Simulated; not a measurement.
# InGaP2: tests of the settings

The task here is to estimate one member of a computed series from the others.

Method: DFT PBE, scalar-relativistic, plane waves, PAW for the base; runs at other levels say so in their headings and inputs.

3 further runs of the same task are left out: 3 that didn't finish.

## The structure to begin with

Symmetry: R3m, No. 160, trigonal system. The conventional cell has a = 4.055 Å, b = 4.055 Å, c = 19.903 Å, α = 90.00°, β = 90.00°, γ = 120.00°. In (site symmetry 3m) is surrounded by 4 P at 2.52 to 2.58 Å. Ga (site symmetry 3m) is surrounded by 4 P at 2.38 to 2.45 Å. Around P (site symmetry 3m) lie 1 Ga at 2.38 Å and 3 In at 2.52 Å. Around P (site symmetry 3m) lie 3 Ga at 2.45 Å and 1 In at 2.58 Å.

Coordinates:

```cif
data_structure
_symmetry_space_group_name_H-M 'R3m:H'
_symmetry_Int_Tables_number 160
_cell_length_a 4.0547
_cell_length_b 4.0547
_cell_length_c 19.9030
_cell_angle_alpha 90.000
_cell_angle_beta 90.000
_cell_angle_gamma 120.000
_cell_volume 283.38
loop_
_atom_site_label
_atom_site_type_symbol
_atom_site_symmetry_multiplicity
_atom_site_Wyckoff_symbol
_atom_site_fract_x
_atom_site_fract_y
_atom_site_fract_z
_atom_site_occupancy
In1 In 3 a 0.33333 0.66667 0.16642 1
Ga1 Ga 3 a 0.66667 0.33333 0.33311 1
P1 P 3 a 0.66667 0.33333 0.21376 1
P2 P 3 a 0.33333 0.66667 0.03671 1
```

Source of the structure: the Materials Project (structure only). It is taken as it stands there.

The first run:

The input, input.yaml:

```yaml
crystal:
  lattice:
    - [2.0273717651, 1.1705036343, 6.6343427726]
    - [-2.0273717651, 1.1705036343, 6.6343427726]
    - [0.0, -2.3410072687, 6.6343427726]
  atoms:
    - { symbol: In, position: [0.500247, 0.500247, 0.500247] }
    - { symbol: Ga, position: [0.000219, 0.000219, 0.000219] }
    - { symbol: P, position: [0.119575, 0.119575, 0.119575] }
    - { symbol: P, position: [0.629958, 0.629958, 0.629958] }
basis:
  ecutwfc: 420
kpoints:
  mp_grid: { grid: [6, 6, 6] }
hamiltonian:
  xc: pbe
scf:
  occupations: { method: gaussian, width: 0.1 }
output:
  forces: true
  stress: true
  eigenvalues: true
```

On the command line:

```
dft run input.yaml --threads 1 --pin off --max-ram 2560MiB --backend cpu --events-out ev --progress --plain --runs-dir out
```

Among the steps run: Quick check of gap, pressure and forces; Base run on a denser mesh; Functional: LDA; Functional: PBEsol; Functional: r2SCAN; Functional set to HSE06; Functional: PBE0.

One of the session's tables, all rows but one given; the rest of the session is left out.

```
functional  gap on the mesh (eV)  pressure (GPa)  largest force (eV/Å)
       PBE                  0.55             0.1                 0.063
       LDA                  0.36            -4.4                 0.071
    PBEsol                  0.48            -2.6                 0.057
    r2SCAN                  0.95            -1.9                 0.049
     HSE06                  1.34            -1.9                 0.094
      PBE0                     ?               ?                     ?
```

**Question.** Estimate the row for PBE0.

The run gave: gap on the mesh (eV): 1.94; pressure (GPa): -2.1; largest force (eV/Å): 0.097. In the column «gap on the mesh (eV)» it is the highest.

Times: CPU seconds on a shared machine, a rough guide. The hybrids ran on a coarser mesh, which can miss the band edges, so their gaps and times are not like for like.

Stopped at the time limit and not shown: r2SCANh.

Caveats from the session: Warnings in the runs' records: stress exchange threshold loose, stress scf threshold loose.
